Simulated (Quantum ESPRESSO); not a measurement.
# VO2 (C2/m) in Quantum ESPRESSO: convergence with smearing width

Aim: find how far smearing width must go before the results for VO2 settle, at PBE. This setting moves, with any that are tied to it; all else stays.

All numbers are computed with Quantum ESPRESSO 7.5; they aren't measurements. Logs are shortened: lines on timing, memory, paths and dates and some standing lists are left out, and cuts for length are marked.

**1. The structure**

Symmetry: C2/m, No. 12, monoclinic system. The conventional cell has a = 5.024 Å, b = 3.067 Å, c = 5.048 Å, α = 90.00°, β = 107.92°, γ = 90.00°. V (site symmetry 2/m) is surrounded by 6 O at 1.89 to 2.02 Å. O (site symmetry m) is surrounded by 3 V at 1.89 to 2.02 Å.

The cell comes from a database or a generator and needn't be the stable form of this composition.

**2. With smearing width 0.5 eV**

pw.in reads:

```
&CONTROL
  calculation = 'scf'
  prefix = 'pwscf'
  outdir = './tmp'
  pseudo_dir = './pseudo'
  tprnfor = .true.
  tstress = .true.
  disk_io = 'nowf'
/
&SYSTEM
  ibrav = 0
  nat = 3
  ntyp = 2
  ecutwfc = 45
  ecutrho = 360
  nbnd = 22
  occupations = 'smearing'
  smearing = 'mv'
  degauss = 0.03674932
  nspin = 2
  starting_magnetization(1) = 0.1538
  starting_magnetization(2) = 0
/
&ELECTRONS
  conv_thr = 6d-10
  electron_maxstep = 120
  mixing_beta = 0.3
/
ATOMIC_SPECIES
V     50.9415 v_pbe_v1.4.uspp.F.UPF
O     15.9990 o_pbe_v1.2.uspp.F.UPF
CELL_PARAMETERS angstrom
   2.5120750000   -1.5335970000    0.0000000000
   2.5120750000    1.5335970000    0.0000000000
  -1.5529080000    0.0000000000    4.8032290000
ATOMIC_POSITIONS crystal
V      0.0000000000    0.0000000000    0.0000000000
O      0.2616710000    0.2616710000    0.7989200000
O      0.7383290000    0.7383290000    0.2010800000
K_POINTS automatic
8 8 5 0 0 0
```

Potentials or basis: GBRV 1.5 PBE.

Run with:

```bash
OMP_NUM_THREADS=1 pw.x -in pw.in > pw.out
```

It took 1.7 min on 1 thread of Arm Neoverse V1, shared host; peak memory 0.21 GiB.

What came out:

```
Free energy                                           : -2855.3217 eV
Pressure                                              : -7.0 GPa
Largest force                                         : 0.548 eV/Å
Band gap on the k mesh                                : none (metal or under the smearing width)
Net moment                                            : 0.99 μB per cell
Absolute moment                                       : 1.19 μB per cell
Site moments                                          : V +0.82; O -0.04 μB
Valence electrons inside the program's atomic spheres : V 9.44; O 5.21
```

**3. With smearing width 0.3 eV**

Edit pw.in of step 2 so:

```diff
@@ -18,3 +18,3 @@
   smearing = 'mv'
-  degauss = 0.03674932
+  degauss = 0.02204959
   nspin = 2
```

Potentials or basis: GBRV 1.5 PBE.

Run with:

```bash
OMP_NUM_THREADS=1 pw.x -in pw.in > pw.out
```

Run time: 1.8 min. Hardware: 1 thread of Arm Neoverse V1, shared host; peak memory 0.21 GiB.

Results:

| Quantity | Value |
| --- | --- |
| Free energy | -2855.2993 eV |
| Pressure | -7.3 GPa |
| Largest force | 0.512 eV/Å |
| Band gap on the k mesh | none (metal or under the smearing width) |
| Net moment | 1.00 μB per cell |
| Absolute moment | 1.20 μB per cell |
| Site moments | V +0.83; O -0.05 μB |
| Valence electrons inside the program's atomic spheres | V 9.44; O 5.21 |

**4. With smearing width 0.2 eV**

Edit pw.in of step 3 so:

```diff
@@ -18,3 +18,3 @@
   smearing = 'mv'
-  degauss = 0.02204959
+  degauss = 0.01469973
   nspin = 2
```

Run with:

```bash
OMP_NUM_THREADS=1 pw.x -in pw.in > pw.out
```

It took 1.8 min on 1 thread of Arm Neoverse V1, shared host; peak memory 0.21 GiB.

Results:

```yaml
Free_energy: -2855.2974 eV
Pressure: -7.3 GPa
Largest_force: 0.510 eV/Å
Band_gap_on_the_k_mesh: none (metal or under the smearing width)
Net_moment: 1.00 μB per cell
Absolute_moment: 1.20 μB per cell
Site_moments: V +0.83; O -0.05 μB
Valence_electrons_inside_the_program's_atomic_spheres: V 9.44; O 5.21
```

**5. With smearing width 0.136 eV**

Edit pw.in of step 4 so:

```diff
@@ -18,3 +18,3 @@
   smearing = 'mv'
-  degauss = 0.01469973
+  degauss = 0.00999582
   nspin = 2
```

Run with:

```bash
OMP_NUM_THREADS=1 pw.x -in pw.in > pw.out
```

Run time: 1.8 min. Hardware: 1 thread of Arm Neoverse V1, shared host; peak memory 0.21 GiB.

What came out:

```
Free energy                                           : -2855.2982 eV
Pressure                                              : -7.3 GPa
Largest force                                         : 0.510 eV/Å
Band gap on the k mesh                                : none (metal or under the smearing width)
Net moment                                            : 1.00 μB per cell
Absolute moment                                       : 1.20 μB per cell
Site moments                                          : V +0.83; O -0.05 μB
Valence electrons inside the program's atomic spheres : V 9.44; O 5.21
```

**6. With smearing width 0.1 eV**

Edit pw.in of step 5 so:

```diff
@@ -18,3 +18,3 @@
   smearing = 'mv'
-  degauss = 0.00999582
+  degauss = 0.00734986
   nspin = 2
```

Potentials or basis: GBRV 1.5 PBE.

Run with:

```bash
OMP_NUM_THREADS=1 pw.x -in pw.in > pw.out
```

Wall time 1.9 min (1 thread of Arm Neoverse V1, shared host); peak memory 0.21 GiB.

Results (log left out):

```yaml
Free_energy: -2855.2987 eV
Pressure: -7.3 GPa
Largest_force: 0.503 eV/Å
Band_gap_on_the_k_mesh: none (metal or under the smearing width)
Net_moment: 1.00 μB per cell
Absolute_moment: 1.20 μB per cell
Site_moments: V +0.83; O -0.05 μB
Valence_electrons_inside_the_program's_atomic_spheres: V 9.44; O 5.21
```

**7. With smearing width 0.05 eV**

Edit pw.in of step 6 so:

```diff
@@ -18,3 +18,3 @@
   smearing = 'mv'
-  degauss = 0.00734986
+  degauss = 0.00367493
   nspin = 2
```

Run with:

```bash
OMP_NUM_THREADS=1 pw.x -in pw.in > pw.out
```

Wall time 1.8 min (1 thread of Arm Neoverse V1, shared host); peak memory 0.21 GiB.

It converged, with:

```
Free energy                                           : -2855.2986 eV
Pressure                                              : -7.3 GPa
Largest force                                         : 0.498 eV/Å
Band gap on the k mesh                                : none (metal or under the smearing width)
Net moment                                            : 1.00 μB per cell
Absolute moment                                       : 1.20 μB per cell
Site moments                                          : V +0.83; O -0.05 μB
Valence electrons inside the program's atomic spheres : V 9.44; O 5.21
```

**8. With smearing width 0.025 eV**

Edit pw.in of step 7 so:

```diff
@@ -18,3 +18,3 @@
   smearing = 'mv'
-  degauss = 0.00367493
+  degauss = 0.00183747
   nspin = 2
```

Run with:

```bash
OMP_NUM_THREADS=1 pw.x -in pw.in > pw.out
```

Run time: 1.8 min. Hardware: 1 thread of Arm Neoverse V1, shared host; peak memory 0.21 GiB.

It converged, with:

```yaml
Free_energy: -2855.2984 eV
Pressure: -7.3 GPa
Largest_force: 0.497 eV/Å
Band_gap_on_the_k_mesh: none (metal or under the smearing width)
Net_moment: 1.00 μB per cell
Absolute_moment: 1.20 μB per cell
Site_moments: V +0.83; O -0.05 μB
Valence_electrons_inside_the_program's_atomic_spheres: V 9.44; O 5.21
```

**9. With smearing width 0.01 eV**

Edit pw.in of step 8 so:

```diff
@@ -18,3 +18,3 @@
   smearing = 'mv'
-  degauss = 0.00183747
+  degauss = 0.00073499
   nspin = 2
```

Potentials or basis: GBRV 1.5 PBE.

Run with:

```bash
OMP_NUM_THREADS=1 pw.x -in pw.in > pw.out
```

pw.out:

```text
This program is part of the open-source Quantum ESPRESSO suite
     for quantum simulation of materials; please cite
         "P. Giannozzi et al., J. Phys.:Condens. Matter 21 395502 (2009);
         "P. Giannozzi et al., J. Phys.:Condens. Matter 29 465901 (2017);
         "P. Giannozzi et al., J. Chem. Phys. 152 154105 (2020);
     in publications or presentations arising from this work. More details at

     Message from routine setup:
     using ibrav=0 with symmetry is DISCOURAGED, use correct ibrav instead

     G-vector sticks info
     --------------------
     sticks:   dense  smooth     PW     G-vecs:    dense   smooth      PW
     Sum         781     393    129                28799    10163    1923

     Using Slab Decomposition

     bravais-lattice index     =            0
     lattice parameter (alat)  =       5.5618  a.u.
     unit-cell volume          =     249.7490 (a.u.)^3
     number of atoms/cell      =            3
     number of atomic types    =            2
     number of electrons       =        25.00
     number of Kohn-Sham states=           22
     kinetic-energy cutoff     =      45.0000  Ry
     charge density cutoff     =     360.0000  Ry
     scf convergence threshold =      6.0E-10
     mixing beta               =       0.3000
     number of iterations used =            8  plain     mixing
     Exchange-correlation= SLA  PW   PBE  PBE
                           (   1   4   3   4   0   0   0)

     celldm(1)=   5.561847  celldm(2)=   0.000000  celldm(3)=   0.000000
     celldm(4)=   0.000000  celldm(5)=   0.000000  celldm(6)=   0.000000

     crystal axes: (cart. coord. in units of alat)
               a(1) = (   0.853518  -0.521064   0.000000 )
               a(2) = (   0.853518   0.521064   0.000000 )
               a(3) = (  -0.527625   0.000000   1.631974 )

     reciprocal axes: (cart. coord. in units 2 pi/alat)
               b(1) = (  0.585811 -0.959575  0.189396 )
               b(2) = (  0.585811  0.959575  0.189396 )
               b(3) = ( -0.000000  0.000000  0.612755 )

     PseudoPot. # 1 for V  read from file:
     v_pbe_v1.4.uspp.F.UPF
[... 50 lines left out ...]
        k(    6) = (   0.0732264   0.1199469   0.2687764), wk =   0.0125000
[... 85 lines left out ...]
        k(   92) = (  -0.5858110   0.0000000  -0.0668446), wk =   0.0062500
        k(   93) = (  -0.5858110   0.0000000   0.0557063), wk =   0.0062500

     Dense  grid:    28799 G-vectors     FFT dimensions: (  36,  36,  60)

     Smooth grid:    10163 G-vectors     FFT dimensions: (  24,  24,  45)

     Check: negative core charge=   -0.000003
     Generating pointlists ...
     new r_m :   0.2652 (alat units)  1.4749 (a.u.) for type    1
     new r_m :   0.2652 (alat units)  1.4749 (a.u.) for type    2

     Initial potential from superposition of free atoms

     starting charge      24.9988, renormalised to      25.0000

     negative rho (up, down):  4.072E-04 2.977E-04
     Starting wfcs are   18 randomized atomic wfcs +    4 random wfcs

     Self-consistent Calculation

     iteration #  1     ecut=    45.00 Ry     beta= 0.30
     Davidson diagonalization with overlap
     ethr =  1.00E-02,  avg # of iterations =  5.7

     negative rho (up, down):  4.241E-04 4.434E-04
[... 175 lines left out ...]
     iteration # 16     ecut=    45.00 Ry     beta= 0.30
     Davidson diagonalization with overlap
     ethr =  4.90E-12,  avg # of iterations =  1.5

     negative rho (up, down):  2.426E-04 1.180E-03

     Magnetic moment per site  (integrated on atomic sphere of radius R)
     atom   1 (R=0.265)  charge=  9.4429  magn=  0.8275
     atom   2 (R=0.265)  charge=  5.2054  magn= -0.0462
     atom   3 (R=0.265)  charge=  5.2054  magn= -0.0462

     End of self-consistent calculation

     Number of k-points >= 100: set verbosity='high' to print the bands.

     the Fermi energy is     7.4459 ev

!    total energy              =    -209.86055274 Ry
     estimated scf accuracy    <          3.5E-10 Ry
     smearing contrib. (-TS)   =      -0.00000627 Ry
     internal energy E=F+TS    =    -209.86054646 Ry

     The total energy is F=E-TS. E is the sum of the following terms:
     one-electron contribution =    -134.93980226 Ry
     hartree contribution      =      76.76983591 Ry
     xc contribution           =     -34.04910425 Ry
     ewald contribution        =    -117.64147585 Ry

     total magnetization       =     1.00 Bohr mag/cell
     absolute magnetization    =     1.20 Bohr mag/cell

     convergence has been achieved in  16 iterations

     negative rho (up, down):  2.426E-04 1.180E-03

     Forces acting on atoms (cartesian axes, Ry/au):

     atom    1 type  1   force =     0.00000000    0.00000000    0.00000000
     atom    2 type  2   force =     0.00906455   -0.00000000    0.01722099
     atom    3 type  2   force =    -0.00906455   -0.00000000   -0.01722099

     Total force =     0.027522     Total SCF correction =     0.000009

     Computing stress (Cartesian axis) and pressure

     negative rho (up, down):  2.426E-04 1.180E-03
          total   stress  (Ry/bohr**3)                   (kbar)     P=      -72.78
  -0.00049312   0.00000000  -0.00012906          -72.54        0.00      -18.98
  -0.00000000  -0.00079144   0.00000000           -0.00     -116.43        0.00
  -0.00012906  -0.00000000  -0.00019959          -18.98       -0.00      -29.36

=------------------------------------------------------------------------------=
   JOB DONE.
=------------------------------------------------------------------------------=
```

Wall time 2 min (1 thread of Arm Neoverse V1, shared host); peak memory 0.21 GiB.

Results:

| Quantity | Value |
| --- | --- |
| Free energy | -2855.2983 eV |
| Pressure | -7.3 GPa |
| Largest force | 0.500 eV/Å |
| Band gap on the k mesh | none (metal or under the smearing width) |
| Net moment | 1.00 μB per cell |
| Absolute moment | 1.20 μB per cell |
| Site moments | V +0.83; O -0.05 μB |
| Valence electrons inside the program's atomic spheres | V 9.44; O 5.21 |

**10. Result**

```tsv
smearing width	energy less the tightest run, at zero smearing (meV/atom)	pressure (GPa)	largest force (eV/Å)	absolute moment (μB)	SCF cycles	CPU time (s)	peak memory (GiB)
0.5 eV	-7.82	-7.04	0.548	1.19	13	100	0.21
0.3 eV	-0.36	-7.26	0.512	1.20	14	110	0.21
0.2 eV	0.30	-7.29	0.510	1.20	14	110	0.21
0.136 eV	0.04	-7.28	0.510	1.20	14	110	0.21
0.1 eV	-0.14	-7.28	0.503	1.20	15	120	0.21
0.05 eV	-0.11	-7.30	0.498	1.20	14	110	0.21
0.025 eV	-0.05	-7.29	0.497	1.20	14	110	0.21
0.01 eV	0.00	-7.28	0.500	1.20	16	120	0.21
```

Against the tightest run, the energy stays within 1 meV/atom from 0.3 eV on; the pressure stays within 0.1 GPa from 0.3 eV on; the largest force stays within 0.005 eV/Å from 0.1 eV on; the absolute moment stays within 0.02 μB from 0.5 eV on. Narrower smearing needs a denser k mesh, so at a fixed mesh the narrowest width isn't the most accurate. The tightest run that finished is the yardstick and may itself not be fully converged.

Caveats: semilocal functionals often make such compounds metallic where correlation or magnetic order opens a gap, which also shifts bond lengths.
